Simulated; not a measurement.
## TiSi under changes of volume

One of the cells (14.684 Å³/atom); the others are scaled copies at fixed shape and fractional positions:

```
Ti Si
1.0
     3.79895    0.00000    0.00000
     0.00000    1.80670    2.13948
     0.00000   -1.80670    2.13948
Ti Si
1 1
Direct
  0.00000 0.04484 0.04484
  0.50000 0.55666 0.55666
```

The cell comes from a database or a generator and needn't be the stable form of this composition.

```yaml
Program: an electronic-structure code
Functional: r2SCAN
Potentials_or_basis: all-electron LAPW, scalar-relativistic
Cutoff: 238 eV (chosen from the basis error)
Basis_error_allowed: 0.001 eV/atom
k_mesh: 7 × 10 × 10
Occupations: fermi-dirac, width 0.05 eV
Spin: no spin polarisation
```

| volume (Å³/atom) | energy over the lowest point (meV/atom) | pressure (GPa) | largest force (eV/Å) |
| --- | --- | --- | --- |
| 13.803 | ? | ? | ? |
| 14.097 | 4.44 | 4.0 | 0.061 |
| 14.391 | 0.00 | 0.9 | 0.054 |
| 14.684 | 1.08 | -2.0 | 0.047 |
| 14.978 | 7.14 | -4.6 | 0.040 |
| 15.272 | 17.70 | -6.9 | 0.033 |
| 15.566 | 32.31 | -9.0 | 0.027 |

Q: What does the run at 13.803 Å³/atom give?

A: Energy over the lowest point 14.99 meV/atom; pressure 7.5 GPa; largest force 0.068 eV/Å.

Worked out: A Birch-Murnaghan fit of order 3 (a polynomial in V^(-2/3)) to the other rows has its minimum at 14.48 Å³/atom with B0 = V·E''(V) = 144 GPa and B' = 4.1 at fixed shape and positions, which overstates the stiffness. It gives 15.02 meV/atom at 13.803 Å³/atom, against the run's 14.99, and -dE/dV = 7.6 GPa, against 7.5.

Energies are extrapolated to zero smearing.

Time and hardware: 7 timed runs behind this (r2SCAN single point; inputs of 2 atoms) needed 1.8 to 2.5 min of wall time each (median 2.1 min), on one thread of Intel Xeon at 2.5 GHz (Skylake/Cascade Lake). Launch command: `dft run input.yaml --threads 1 --pin off --max-ram 3072MiB --backend cpu --events-out ev --progress --plain --runs-dir out`. The hosts were shared, so the times are rough. The program was a development build.
